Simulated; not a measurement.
# SnAs under changes of volume

One of the cells (22.918 Å³/atom); the others are scaled copies at fixed shape and fractional positions:

```
Sn As
1.0
     0.00000    2.84050    2.84050
     2.84050    0.00000    2.84050
     2.84050    2.84050    0.00000
Sn As
1 1
Direct
  0.00000 0.00000 0.00000
  0.50000 0.50000 0.50000
```

- Program: an electronic-structure code
- Functional: LDA
- Potentials or basis: built-in PAW
- Cutoff: 420 eV (not typed: the program's choice for these potentials)
- k mesh: 8 × 8 × 8
- Occupations: fermi-dirac, width 0.05 eV
- Spin: no spin polarisation

| volume (Å³/atom) | energy over the lowest point (meV/atom) | pressure (GPa) |
| --- | --- | --- |
| 21.543 | ? | ? |
| 22.002 | 6.85 | 2.9 |
| 22.460 | 1.12 | 1.2 |
| 22.918 | 0.00 | -0.4 |
| 23.377 | 3.02 | -1.8 |
| 23.835 | 9.86 | -3.0 |
| 24.294 | 20.15 | -4.2 |

**Question.** What does the run at 21.543 Å³/atom give?

**Answer.** Energy over the lowest point 17.86 meV/atom; pressure 4.9 GPa.

Worked out: A Birch-Murnaghan fit of order 3 (a polynomial in V^(-2/3)) to the other rows has its minimum at 22.81 Å³/atom with B0 = V·E''(V) = 74 GPa and B' = 3.8. It gives 17.65 meV/atom at 21.543 Å³/atom, against the run's 17.86, and -dE/dV = 4.7 GPa, against 4.9.

Energies are extrapolated to zero smearing.

Caveats: the PAW data sets come from PBE, with cores solved anew for the run's functional, which leaves a small shift of forces and pressure.

Cost: 7 timed runs behind this (LDA single point; inputs of 2 atoms) needed 0.97 to 1.5 s of wall time each (median 1.2 s), on 2 threads of Arm Neoverse V1. Launch command: `dft run input.yaml --threads 2 --pin off --max-ram 5120MiB --backend cpu --events-out ev --progress --plain --runs-dir out`. The hosts were shared, and the program was a development build.
